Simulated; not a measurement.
**Substitutions in Ti**

Theory: DFT PBE, scalar-relativistic, plane waves, PAW. Settings: 420 eV cutoff, 18×18×18 k-mesh, Gaussian smearing of 0.10 eV, no spin polarisation.

The relaxed crystal:

```
Ti
1.0
     0.00000    2.05602    2.05602
     2.05602    0.00000    2.05602
     2.05602    2.05602    0.00000
Ti
1
Direct
  0.00000 0.00000 0.00000
```

Each substitution replaces an element on all its sites; cell and atoms are then relaxed within the symmetry of the start. The crystals needn't be the stable forms of their compositions. Mesh and smearing follow each crystal's size and gap, and all runs are without spin polarisation.

Energies of formation count from the elements' standard states in the same functional (gases as molecules, bromine and mercury as crystals, carbon as graphite, phosphorus as black phosphorus), at zero temperature and without zero-point motion.

Spin-orbit coupling is left out, which matters for the bands and energies of heavy elements.

Task: Rank these by volume per atom, smallest first. Some differ by less than 0.5 %, which is a tie at this accuracy.
A. Si (Ti→Si)
B. Hf (Ti→Hf)
C. Ge (Ti→Ge)
D. Pb (Ti→Pb)
E. Zr (Ti→Zr)
F. Ir (Ti→Ir)
G. Ti (the start)

Result: F (14.50 Å³), A (14.54 Å³), G (17.38 Å³), C (19.54 Å³), B (22.57 Å³), E (23.19 Å³), D (32.05 Å³).

Task: Rank them by formation energy in this structure, most negative first. Some lie within 10 meV/atom of each other, which is a tie at this accuracy.
A. Pb (Ti→Pb)
B. Ge (Ti→Ge)
C. Si (Ti→Si)
D. Ti (the start)
E. Zr (Ti→Zr)
F. Hf (Ti→Hf)
G. Ir (Ti→Ir)

Result: A (-0.006 eV/atom), G (0.002 eV/atom), E (0.040 eV/atom), D (0.058 eV/atom), F (0.074 eV/atom), B (0.328 eV/atom), C (0.530 eV/atom).

Run times: 14 of the runs behind this needed 1.4 to 16 s of wall time each (median 8.7 s), on 1 to 4 threads of various AMD EPYC, Arm Neoverse and Intel Xeon processors (where recorded). Some hosts were shared, so the times are rough. The program was a development build.
